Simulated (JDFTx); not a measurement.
## ScF3 under changes of volume

One of the cells (16.150 Å³/atom); the others are scaled copies at fixed shape and fractional positions:

```
CELL_PARAMETERS angstrom
4.01245 0.00000 0.00000
0.00000 4.01245 0.00000
0.00000 0.00000 4.01245
ATOMIC_POSITIONS crystal
Sc 0.00000 0.00000 0.00000
F 0.00000 0.00000 0.50000
F 0.00000 0.50000 0.00000
F 0.50000 0.00000 0.00000
```

| Item | Value |
| --- | --- |
| Program | JDFTx 1.7.0 (patched build) |
| Functional | PBE |
| Potentials or basis | PseudoDojo-SR-PBE-0.5-standard |
| Cutoff | 1143 eV |
| Density cutoff | 9143 eV |
| k mesh | 7 × 7 × 7 |
| Occupations | fermi-dirac, width 0.05 eV |
| Spin | no spin polarisation |

```tsv
volume (Å³/atom)	energy over the lowest point (meV/atom)	pressure (GPa)	gap on the mesh (eV)
15.181	47.56	10.8	6.72
15.504	28.64	8.0	6.61
15.827	14.91	5.6	6.50
16.150	5.86	3.4	6.40
16.473	1.03	1.4	6.29
16.796	0.00	-0.4	6.19
17.119	?	?	?
```

**Question.** What does the run at 17.119 Å³/atom give?

**Answer.** Energy over the lowest point 2.38 meV/atom; pressure -2.0 GPa; gap on the mesh 6.08 eV.

Worked out: A Birch-Murnaghan fit of order 3 (a polynomial in V^(-2/3)) to the other rows has its minimum at 16.73 Å³/atom with B0 = V·E''(V) = 90 GPa and B' = 4.3. It gives 2.41 meV/atom at 17.119 Å³/atom, against the run's 2.38, and -dE/dV = -2.0 GPa, against -2.0. A straight line through the other rows of the gap, of slope -5.24 eV per unit of ln V, extrapolates to 6.09 eV, against the run's 6.08.

Energies are extrapolated to zero smearing.

Caveats: an odd mesh through Γ misses points on the zone boundary, where band edges often lie.

Timing: 7 timed runs behind this (PBE equation of state; inputs of 4 atoms) took 71 s to 1.8 min of wall time each (median 95 s), on one thread of Intel Xeon 6975P-C (Granite Rapids). Launch command: `jdftx -c 1 -i ScF3.in -o ScF3.out`. The hosts were shared with other jobs, which can slow a run.
